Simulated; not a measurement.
## HfW2: convergence with scf exx energy threshold

Input of the first run (scf exx energy threshold 0.01); the others differ in this setting and in those tied to it:

Contents of input.yaml:

```yaml
crystal:
  lattice:
    - [0.0, 2.3735311903, 6.9009619619]
    - [1.618201, 0.0, 6.9009619619]
    - [1.618201, 2.3735311903, 0.0]
  atoms:
    - { symbol: W, position: [0.6732815, 0.6732815, 0.3267185] }
    - { symbol: W, position: [0.3267185, 0.3267185, 0.6732815] }
    - { symbol: Hf, position: [0.0, 0.0, 0.0] }
hamiltonian:
  xc: hse06
  pseudopotentials: { kind: paw }
kpoints:
  mp_grid: { grid: [5, 5, 5] }
scf:
  occupations: { method: methfessel_paxton, width: 0.1 }
  exx: { energy_threshold: 0.01 }
output:
  forces: true
  stress: true
  eigenvalues: true
```

Potentials or basis: built-in PAW.

Command:

```bash
$ dft run input.yaml --threads 2 --pin off --max-ram 5632MiB --backend cpu --events-out ev --progress --plain --runs-dir out
```

The cell comes from a database or a generator and needn't be the stable form of this composition.

Hardware: 2 threads of Intel(R) Xeon(R) 6975P-C (Granite Rapids), with other jobs on the host.

```csv
scf exx energy threshold,"energy less the tightest run, at zero smearing (meV/atom)",SCF cycles,CPU time (s),peak memory (GiB)
0.01,0.00,28,60,1.8
0.001,0.00,28,61,1.8
0.0001,0.00,28,62,1.8
1e-05,0.00,28,60,1.8
1e-06,0.00,28,59,1.8
1e-07,0.00,28,58,1.8
```

Against the tightest run, the energy stays within 1 meV/atom from 0.01 on. The tightest run that finished is the yardstick and may itself not be fully converged.

Caveat, for the tightest run too: the k mesh is coarse (spacing up to 0.48 Å⁻¹), so the values aren't converged, least of all with exact exchange. The run has no spin-orbit coupling, so splittings on Hf, W are missing.
